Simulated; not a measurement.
The following input was run with an electronic-structure code.

```yaml
crystal:
  lattice:
    - [5.45, 0.0, 0.0]
    - [0.0, 5.45, 0.0]
    - [0.0, 0.0, 5.45]
  atoms:
    - { symbol: Bi, position: [0.25, 0.25, 0.25] }
    - { symbol: Bi, position: [0.25, 0.75, 0.75] }
    - { symbol: Bi, position: [0.75, 0.75, 0.25] }
    - { symbol: Bi, position: [0.75, 0.25, 0.75] }
    - { symbol: O, position: [0.0, 0.5, 0.5] }
    - { symbol: O, position: [0.0, 0.5, 0.0] }
    - { symbol: O, position: [0.5, 0.0, 0.5] }
    - { symbol: O, position: [0.0, 0.0, 0.5] }
    - { symbol: O, position: [0.5, 0.0, 0.0] }
    - { symbol: O, position: [0.5, 0.5, 0.0] }
basis:
  ecutwfc: 420
kpoints:
  mp_grid: { grid: [4, 4, 4] }
hamiltonian:
  xc: pbe
scf:
  occupations: { method: gaussian, width: 0.1 }
output:
  forces: true
  stress: true
  eigenvalues: true
relax:
  adjacent_minimum: "off"
  f_tol: 0.05
  max_steps: 80
  cell: { stress_tol: 0.5 }
```

Command:
```bash
dft run input.yaml --threads 2 --pin off --max-ram 5120MiB --backend cpu --events-out ev --progress --plain --runs-dir out
```

Theory: DFT PBE, scalar-relativistic, plane waves, PAW.

Abridged output:

```
Pseudopotentials: kind: paw
Pseudopotential: Bi, paw, valence charge 15, recommended cutoff 420 eV (normal)
Pseudopotential: O, paw, valence charge 6, recommended cutoff 420 eV (normal)
Functional definition: PBE
Crystal: 10 atoms, lattice volume = 161.879 Å³
Basis set: ecut = 420 eV, 3119 PW (Γ), exchange–correlation on 80×80×80 points (8 copies of the dense FFT grid, shifted against one another)
Bands: 58, of which v1, the nominal top of the filled ones, is band 48 counted from 1 (47 counted from 0)
Symmetry: 48 space group operations
Space group: Pn-3m (ITA 224), of the structure as read, at distance tolerance 5.5e-5 Å
k-points: 10 of 64
Initial density: superposition of atomic densities (neutral atoms: chi_scale 0, normalization atom), corrected by the library's trained network
Initial wavefunctions: pseudopotential atomic-orbital guess
Functional: x = pbe(κ = 0.804, μ = 0.21951497), c = pbe(β = 0.06672455)
SCF iter   1: F=—  HF=-52983.967940 eV  |F-HF|=—  |Δ(HF+E_count)|=         —  Δρ=4.30e-3  dr2=8.10e-3  ethr=1.77e-3  ⟨swp⟩=5.4  Hψ=2290  notcnv=0  defer=8
SCF iter   2: F=—  HF=-52983.967786 eV  |F-HF|=—  |Δ(HF+E_count)|=   1.55e-4  Δρ=9.14e-4  dr2=9.31e-4  ethr=8.44e-6  ⟨swp⟩=2.0  Hψ=1151  notcnv=0  defer=12
SCF iter   3: F=—  HF=-52983.967592 eV  |F-HF|=—  |Δ(HF+E_count)|=   1.94e-4  Δρ=2.35e-4  dr2=4.95e-5  ethr=9.70e-7  ⟨swp⟩=2.0  Hψ=1018  notcnv=0  defer=12
SCF iter   4: F=—  HF=-52983.967335 eV  |F-HF|=—  |Δ(HF+E_count)|=   2.58e-4  Δρ=3.48e-5  dr2=1.10e-6  ethr=5.15e-8  ⟨swp⟩=2.0  Hψ=1019  notcnv=0  defer=12
SCF iter   5: F=-52983.967336 eV  HF=-52983.967336 eV  |F-HF|=9.17e-9  |Δ(HF+E_count)|=   8.85e-7  Δρ=7.42e-6  dr2=7.70e-8  ethr=1.14e-9  ⟨swp⟩=2.0  Hψ=1018  notcnv=0  defer=12
SCF iter   6: F=-52983.967336 eV  HF=-52983.967336 eV  |F-HF|=9.02e-10  |Δ(HF+E_count)|=   4.13e-8  Δρ=1.28e-6  dr2=2.20e-9  ethr=8.02e-11  ⟨swp⟩=7.9  Hψ=2702  notcnv=0
SCF 1 converged in 6 iterations: F = -52983.967336 eV  dr2 = 2.20e-9
relax step   1: F+E_penalty+E_count = -52983.96733556 eV  Δ(F+E_penalty+E_count) = +0.000e0 eV  max|allowed force component| = 1.333e-17 eV/Å  Δτ_max = 0.0000 Å  P = +9.166 GPa  Ω = 161.879 Å³  (6 SCF iters, dr2 threshold 1.00e-7 eV, accepted)
Crystal: 10 atoms, lattice volume = 182.602 Å³
Basis set: ecut = 420 eV, 3575 PW (Γ), exchange–correlation on 80×80×80 points (8 copies of the dense FFT grid, shifted against one another)
Initial density: handed on by an earlier stage of this run
Initial wavefunctions: those handed on with the density
SCF iter   1: F=—  HF=-52984.121933 eV  |F-HF|=—  |Δ(HF+E_count)|=         —  Δρ=1.21e-2  dr2=2.45e-1  ethr=2.45e-4  ⟨swp⟩=1.2  Hψ=3138  notcnv=0
SCF iter   2: F=—  HF=-52984.097537 eV  |F-HF|=—  |Δ(HF+E_count)|=   2.44e-2  Δρ=8.73e-3  dr2=9.46e-2  ethr=2.45e-4  ⟨swp⟩=3.0  Hψ=1179  notcnv=0
SCF iter   3: F=—  HF=-52984.078968 eV  |F-HF|=—  |Δ(HF+E_count)|=   1.86e-2  Δρ=7.93e-4  dr2=1.36e-3  ethr=9.85e-5  ⟨swp⟩=2.7  Hψ=1080  notcnv=0  defer=3
SCF iter   4: F=—  HF=-52984.079004 eV  |F-HF|=—  |Δ(HF+E_count)|=   3.68e-5  Δρ=7.22e-5  dr2=9.53e-6  ethr=1.41e-6  ⟨swp⟩=2.9  Hψ=1077  notcnv=0  defer=3
SCF iter   5: F=—  HF=-52984.078474 eV  |F-HF|=—  |Δ(HF+E_count)|=   5.31e-4  Δρ=2.56e-5  dr2=9.20e-7  ethr=1.04e-9  ⟨swp⟩=8.1  Hψ=2720  notcnv=0
SCF iter   6: F=-52984.078473 eV  HF=-52984.078473 eV  |F-HF|=6.56e-9  |Δ(HF+E_count)|=   3.31e-7  Δρ=4.13e-6  dr2=2.03e-8  ethr=9.59e-10  ⟨swp⟩=3.2  Hψ=2303  notcnv=0
SCF 2 converged in 6 iterations: F = -52984.078473 eV  dr2 = 2.03e-8
relax step   2: F+E_penalty+E_count = -52984.07847318 eV  Δ(F+E_penalty+E_count) = -1.111e-1 eV  max|allowed force component| = 3.946e-17 eV/Å  Δτ_max = 0.0000 Å  P = -5.210 GPa  Ω = 182.602 Å³  energy of the carried Pulay correction = -5.694e-2 eV  (6 SCF iters, dr2 threshold 1.00e-6 eV, accepted)
Crystal: 10 atoms, lattice volume = 174.506 Å³
Basis set: ecut = 420 eV, 3407 PW (Γ), exchange–correlation on 80×80×80 points (8 copies of the dense FFT grid, shifted against one another)
SCF iter   1: F=—  HF=-52984.254838 eV  |F-HF|=—  |Δ(HF+E_count)|=         —  Δρ=4.20e-3  dr2=2.76e-2  ethr=2.95e-5  ⟨swp⟩=1.9  Hψ=2538  notcnv=0
SCF iter   2: F=—  HF=-52984.251904 eV  |F-HF|=—  |Δ(HF+E_count)|=   2.93e-3  Δρ=3.14e-3  dr2=1.18e-2  ethr=2.87e-5  ⟨swp⟩=2.6  Hψ=1031  notcnv=0
SCF iter   3: F=—  HF=-52984.249409 eV  |F-HF|=—  |Δ(HF+E_count)|=   2.49e-3  Δρ=2.46e-4  dr2=1.29e-4  ethr=1.23e-5  ⟨swp⟩=2.5  Hψ=918  notcnv=0
SCF iter   4: F=—  HF=-52984.248951 eV  |F-HF|=—  |Δ(HF+E_count)|=   4.58e-4  Δρ=3.38e-5  dr2=1.80e-6  ethr=1.34e-7  ⟨swp⟩=2.9  Hψ=1083  notcnv=0
SCF iter   5: F=-52984.248952 eV  HF=-52984.248952 eV  |F-HF|=4.79e-8  |Δ(HF+E_count)|=   6.25e-7  Δρ=9.24e-6  dr2=1.31e-7  ethr=1.04e-9  ⟨swp⟩=7.0  Hψ=2446  notcnv=0
SCF 3 converged in 5 iterations: F = -52984.248952 eV  dr2 = 1.31e-7
relax step   3: F+E_penalty+E_count = -52984.24895190 eV  Δ(F+E_penalty+E_count) = -1.705e-1 eV  max|allowed force component| = 2.777e-17 eV/Å  Δτ_max = 0.0000 Å  P = -0.527 GPa  Ω = 174.506 Å³  energy of the carried Pulay correction = -3.553e-2 eV  (5 SCF iters, dr2 threshold 1.00e-6 eV, accepted)
Crystal: 10 atoms, lattice volume = 173.639 Å³
SCF iter   1: F=—  HF=-52984.253134 eV  |F-HF|=—  |Δ(HF+E_count)|=         —  Δρ=4.70e-4  dr2=3.42e-4  ethr=4.07e-7  ⟨swp⟩=2.7  Hψ=2366  notcnv=0
SCF iter   2: F=—  HF=-52984.252671 eV  |F-HF|=—  |Δ(HF+E_count)|=   4.63e-4  Δρ=3.25e-4  dr2=1.20e-4  ethr=3.56e-7  ⟨swp⟩=2.0  Hψ=1060  notcnv=0
SCF iter   3: F=—  HF=-52984.252646 eV  |F-HF|=—  |Δ(HF+E_count)|=   2.51e-5  Δρ=2.81e-5  dr2=1.72e-6  ethr=1.25e-7  ⟨swp⟩=2.6  Hψ=993  notcnv=0
SCF iter   4: F=-52984.252646 eV  HF=-52984.252646 eV  |F-HF|=5.47e-9  |Δ(HF+E_count)|=   1.11e-7  Δρ=4.51e-6  dr2=3.01e-8  ethr=7.24e-10  ⟨swp⟩=6.8  Hψ=2366  notcnv=0
SCF 4 converged in 4 iterations: F = -52984.252646 eV  dr2 = 3.01e-8
relax step   4: F+E_penalty+E_count = -52984.25264589 eV  Δ(F+E_penalty+E_count) = -3.694e-3 eV  max|allowed force component| = 1.486e-17 eV/Å  Δτ_max = 0.0000 Å  P = +0.034 GPa  Ω = 173.639 Å³  energy of the carried Pulay correction = -3.317e-2 eV  (4 SCF iters, dr2 threshold 6.95e-7 eV, accepted)
Initial wavefunctions: pseudopotential atomic-orbital guess (no wavefunctions were taken with the density)
SCF iter   1: F=—  HF=-52984.294331 eV  |F-HF|=—  |Δ(HF+E_count)|=         —  Δρ=7.45e-4  dr2=1.36e-4  ethr=1.17e-7  ⟨swp⟩=3.9  Hψ=3998  notcnv=0
SCF iter   2: F=—  HF=-52984.300170 eV  |F-HF|=—  |Δ(HF+E_count)|=   5.84e-3  Δρ=3.25e-4  dr2=1.38e-4  ethr=1.17e-7  ⟨swp⟩=2.0  Hψ=862  notcnv=0
SCF iter   3: F=—  HF=-52984.300127 eV  |F-HF|=—  |Δ(HF+E_count)|=   4.31e-5  Δρ=4.33e-5  dr2=6.14e-7  ethr=1.17e-7  ⟨swp⟩=2.0  Hψ=818  notcnv=0
SCF iter   4: F=—  HF=-52984.299691 eV  |F-HF|=—  |Δ(HF+E_count)|=   4.36e-4  Δρ=6.41e-6  dr2=4.36e-8  ethr=6.39e-10  ⟨swp⟩=2.0  Hψ=966  notcnv=0
SCF iter   5: F=-52984.299691 eV  HF=-52984.299691 eV  |F-HF|=2.62e-10  |Δ(HF+E_count)|=   1.21e-9  Δρ=1.25e-6  dr2=1.81e-9  ethr=1.04e-11  ⟨swp⟩=5.9  Hψ=2382  notcnv=0
SCF 5 converged in 5 iterations: F = -52984.299691 eV  dr2 = 1.81e-9
SCF converged after 5 iterations
Free energy (F): -52984.299691 eV
Harris-Foulkes:  -52984.299691 eV  (|F-HF|=2.62e-10)
Internal energy: -52984.282302 eV  (E = F + TS)
E sigma→0 (E₀):  -52984.290996 eV
Entropy (-TS):   -0.017389 eV (-1.739 meV/atom)
Fermi energy:    9.144144 eV
--- Per-component energies (eV) ---
  E_band       = -376.068138
  E_kinetic    = 2244.820209
  E_local      = -7917.283959  (includes V_loc(G=0)·N_el)
  E_nonlocal   = 2546.448048
  E_hartree    = 2625.040537
  E_xc         = -1049.277072
  E_vxc        = -1142.473237  (∫ρ·V_xc dr)
  E_paw        = -43598.335892  (= ΣΔE_a)
  E_vpaw       = -1357.669820  (= ΣTr[D̂ρ^β])
  E_aug_tail   = 0.012029  (compensation charges beyond the density's cutoff)
  E_ewald      = -7835.706202
  E_smearing   = -0.017389  (= −TS)
--- Forces (eV/Å), atoms counted from 1 ---
  atom   1  Bi     0.00000000     0.00000000     0.00000000
  atom   2  Bi     0.00000000     0.00000000     0.00000000
  atom   3  Bi     0.00000000     0.00000000     0.00000000
  atom   4  Bi     0.00000000     0.00000000     0.00000000
  atom   5  O      0.00000000     0.00000000     0.00000000
  atom   6  O      0.00000000     0.00000000     0.00000000
  atom   7  O      0.00000000     0.00000000     0.00000000
  atom   8  O      0.00000000     0.00000000     0.00000000
  atom   9  O      0.00000000     0.00000000     0.00000000
  atom  10  O      0.00000000     0.00000000     0.00000000
--- Stress (GPa, compression-positive) ---
        0.432622       0.000000       0.000000
        0.000000       0.432622       0.000000
        0.000000       0.000000       0.432622
  P = ⅓ Tr σ = 0.4326 GPa (4.326 kbar)
--- Band table (eV; the first three rows and the last of 10) ---
  k-point 0: bands = ["-13.3378", "-13.3378", "-13.3346", "-13.2446", "-13.2446", "-13.2446", "-13.2091", "-13.2091", "-13.2091", "-13.1663", "-13.1663", "-13.1663", "-13.1162", "-13.1162", "-13.0512", "-13.0512", "-13.0512", "-13.0057", "-13.0057", "-13.0057", "-8.9734", "-8.0100", "-8.0100", "-7.1294", "-6.8328", "-6.8328", "-1.0066", "-1.0066", "-1.0066", "1.4512", "4.3482", "4.3482", "4.3482", "5.2391", "5.2391", "5.2391", "6.9494", "6.9494", "6.9494", "7.4264", "8.0220", "8.0220", "8.0220", "8.4812", "8.4812", "8.4812", "8.6039", "8.6039", "8.6039", "12.6094", "12.6094", "12.6729", "12.6729", "12.6729", "14.3460", "14.3460", "14.3460", "14.7316"]
  k-point 1: bands = ["-13.3212", "-13.3118", "-13.3079", "-13.2571", "-13.2405", "-13.2405", "-13.2179", "-13.2065", "-13.2065", "-13.1828", "-13.1711", "-13.1711", "-13.1153", "-13.1086", "-13.0728", "-13.0479", "-13.0479", "-13.0348", "-13.0108", "-13.0108", "-8.8443", "-8.1523", "-7.8495", "-7.1189", "-7.0207", "-6.8898", "-0.9864", "-0.9864", "-0.6562", "1.0314", "4.3367", "4.3367", "4.8273", "5.2479", "5.2479", "5.6497", "6.5107", "6.5604", "6.5604", "7.6777", "7.8374", "8.1567", "8.1567", "8.2413", "8.3923", "8.5503", "8.5503", "8.7392", "8.7392", "11.4470", "12.4301", "12.7635", "12.7635", "13.4680", "13.6998", "14.6032", "14.6032", "16.1661"]
  k-point 2: bands = ["-13.2887", "-13.2887", "-13.2557", "-13.2557", "-13.2384", "-13.2384", "-13.2362", "-13.2362", "-13.2029", "-13.2029", "-13.1773", "-13.1773", "-13.1050", "-13.1050", "-13.0827", "-13.0827", "-13.0433", "-13.0433", "-13.0172", "-13.0172", "-8.5102", "-8.5102", "-7.4485", "-7.4485", "-7.0210", "-7.0210", "-0.9657", "-0.9657", "0.1641", "0.1641", "4.2775", "4.2775", "5.4564", "5.4564", "6.0765", "6.0765", "6.0884", "6.0884", "6.2160", "6.2160", "7.8312", "7.8312", "8.3028", "8.3028", "8.4657", "8.4657", "8.9658", "8.9658", "9.8031", "9.8031", "12.7344", "12.7344", "12.8250", "12.8250", "14.9671", "14.9671", "15.0266", "15.0266"]
  k-point 9: bands = ["-13.3035", "-13.3035", "-13.3035", "-13.2598", "-13.2441", "-13.2441", "-13.2441", "-13.2215", "-13.2215", "-13.1678", "-13.1678", "-13.1678", "-13.0830", "-13.0830", "-13.0830", "-13.0624", "-13.0624", "-13.0624", "-13.0107", "-13.0107", "-7.7603", "-7.7603", "-7.7603", "-7.6620", "-7.6620", "-7.6620", "-1.4491", "0.2363", "0.2363", "0.2363", "3.6179", "5.6003", "5.6003", "5.6003", "5.7155", "5.7155", "5.9680", "5.9680", "5.9680", "6.9765", "6.9765", "7.2517", "7.2517", "7.2517", "8.9012", "8.9012", "8.9012", "9.6525", "10.6837", "10.6837", "10.6837", "11.0678", "14.9832", "14.9832", "14.9832", "15.1728", "15.5684", "15.5684"]
--- Relaxed structure (4 steps of the walk, 4 accepted, 1 SCFs on fresh bases) ---
  F+E_penalty+E_count = -52984.29969095 eV   max|allowed force component| = 1.625e-17 eV/Å   (the final SCF, on the basis selected at the relaxed cell)
  cell:  # Å, volume = 173.6391 Å³
    - [5.57890783, 0.0, 0.0]
    - [0.0, 5.57890783, 0.0]
    - [0.0, 0.0, 5.57890783]
  atoms:
    - { symbol: Bi, position: [0.25000000, 0.25000000, 0.25000000] }
    - { symbol: Bi, position: [0.25000000, 0.75000000, 0.75000000] }
    - { symbol: Bi, position: [0.75000000, 0.75000000, 0.25000000] }
    - { symbol: Bi, position: [0.75000000, 0.25000000, 0.75000000] }
    - { symbol: O, position: [0.0, 0.50000000, 0.50000000] }
    - { symbol: O, position: [0.0, 0.50000000, 0.0] }
    - { symbol: O, position: [0.50000000, 0.0, 0.50000000] }
    - { symbol: O, position: [0.0, 0.0, 0.50000000] }
    - { symbol: O, position: [0.50000000, 0.0, 0.0] }
    - { symbol: O, position: [0.50000000, 0.50000000, 0.0] }
```

The relaxation met its thresholds.

Time: 11 s on 2 threads of Intel(R) Xeon(R) 6975P-C (Granite Rapids) (shared host), peak memory 0.53 GiB.

The k mesh is coarse. Spin–orbit coupling is left out, which can shift energies with elements as heavy as these.